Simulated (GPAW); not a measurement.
Runs of GPAW 26.7.0 on ZrPbO3. The structure is cubic, space group Pm-3m (No. 221). Conventional cell: a = 4.209 Å, b = 4.209 Å, c = 4.209 Å, α = 90.00°, β = 90.00°, γ = 90.00°. Pb (site symmetry m-3m) has 12 O at 2.98 Å as nearest neighbours. Around Zr (site symmetry m-3m) lie 6 O at 2.10 Å. O (site symmetry 4/mmm) is surrounded by 2 Zr at 2.10 Å. The cell is a database's computed one.

```tsv
task	level	potentials or basis	U	cell	k mesh	cutoff (eV)	smearing	optimizer	fmax	max steps	convergence	response ecut	gap on the mesh (eV)	pressure (GPa)	relaxed volume (Å³/atom)
relaxation of cell and atoms	PBEsol	PAW data sets generated in the run's folder for this functional, pw	-	relaxed	6 × 6 × 6	800	fermi-dirac 0.05 eV	BFGS	0.02 eV/Å	60	density=1e-05 forces=0.0001	-	2.32	0.0	14.11
relaxation of cell and atoms	PBEsol+D3(BJ)+ATM	PAW data sets generated in the run's folder for this functional, pw	-	relaxed	6 × 6 × 6	800	fermi-dirac 0.05 eV	BFGS	0.02 eV/Å	60	density=1e-05 forces=0.0001	-	2.32	-0.1	13.91
dielectric tensor	PBE+U	GPAW PAW data sets (gpaw-data 1.2.1), pw	Zr d U = 8.0 eV	as given	5 × 5 × 5	550	fermi-dirac 0.001 eV	-	-	-	-	80 eV	2.70	-	-
dielectric tensor	PBE+U	GPAW PAW data sets (gpaw-data 1.2.1), pw	Zr d U = 4.0 eV	as given	5 × 5 × 5	550	fermi-dirac 0.001 eV	-	-	-	-	80 eV	(a)	-	-
relaxation of cell and atoms	PBEsol+D3	PAW data sets generated in the run's folder for this functional, pw	-	relaxed	6 × 6 × 6	800	fermi-dirac 0.05 eV	BFGS	0.02 eV/Å	60	density=1e-05 forces=0.0001	-	2.32	0.0	(b)
```

Alike in all rows: no spin polarisation.

Estimate the missing entries.

(a) 2.74; (b) 14.03.

Caveats: spin-orbit coupling is left out, which as a rule narrows the gap of such compounds by several tenths of an eV; the real-space grid changes only in steps as the cell moves (some runs); the long-wavelength limit can be off by several per cent where d states take part (some runs); response on these states lacks terms of the Hamiltonian (some runs); an odd mesh through Γ misses points on the zone boundary, where band edges often lie (some runs).

A k mesh can miss the band edges, and the runs leave out spin-orbit coupling on Pb, Zr.

Timing: 5 timed runs behind this (inputs of 5 atoms) took 3.6 to 6.5 min of wall time each (median 3.7 min), on one thread of Arm Neoverse V1 or Intel Xeon at 2.5 GHz (Skylake/Cascade Lake). Among them: PBEsol cell relaxation, 3.7 min; PBEsol+D3 cell relaxation, 3.7 min. This isn't a like-for-like benchmark. The hosts were shared with other jobs.
